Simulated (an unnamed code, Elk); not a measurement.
# Na (Im-3m): two all-electron programs compared

```
Na
1.0
    -2.14100    2.14100    2.14100
     2.14100   -2.14100    2.14100
     2.14100    2.14100   -2.14100
Na
1
Direct
  0.00000 0.00000 0.00000
```

Cell and positions are as listed in the database, not relaxed. Both programs use PBEsol, scalar-relativistic bands, a 10×10×10 mesh for the density and a 16×16×16 mesh for the levels. Elk 11.2.3 with local patches: APW+lo, RKmax 7.5, extra and conduction local orbitals on the fine mesh. The unnamed code: LAPW with a basis error target of 1 meV/atom.

Task: How do the interband spectra along x compare, as means of ε₂ over windows of 3 eV (independent particles; Gaussian lines of σ = 0.15 eV in the unnamed code, Lorentzian lines of half width 0.11 eV in Elk)?

Result: 

```json
{"window (eV)": "3 to 6", "Elk": "0.03", "unnamed code": "0.03", "unnamed code/Elk": "–"}
{"window (eV)": "6 to 9", "Elk": "0.01", "unnamed code": "0.01", "unnamed code/Elk": "–"}
{"window (eV)": "9 to 12", "Elk": "0.01", "unnamed code": "0.01", "unnamed code/Elk": "–"}
{"window (eV)": "12 to 15", "Elk": "0.01", "unnamed code": "0.01", "unnamed code/Elk": "–"}
{"window (eV)": "15 to 18", "Elk": "0.01", "unnamed code": "0.01", "unnamed code/Elk": "–"}
{"window (eV)": "18 to 21", "Elk": "0.00", "unnamed code": "0.00", "unnamed code/Elk": "–"}
{"window (eV)": "21 to 24", "Elk": "0.00", "unnamed code": "0.00", "unnamed code/Elk": "–"}
{"window (eV)": "24 to 27", "Elk": "0.03", "unnamed code": "0.03", "unnamed code/Elk": "–"}
```

Lorentzian tails move some weight between windows, most of all next to a gap or a strong peak.

Task: And the Drude plasma energy along x?

Result: Elk's sum at the mesh points (smearing 0.11 eV) gives 5.73 eV, the unnamed code's at the mesh points (smearing 0.027 eV) 6.37 eV, and a sum over the unnamed code's slopes with each state quadratic over its cell 6.04 eV. Sums at mesh points hang on mesh and smearing, so their spread is mostly sampling and not basis.

Known limits: these sums move with the mesh, by several per cent and more for small sheets.

Wall-clock times: PBEsol band structure in the unnamed code, 25 s, on one thread of Arm Neoverse V1. The hosts were shared, so the times are rough. The unnamed code was a development build.
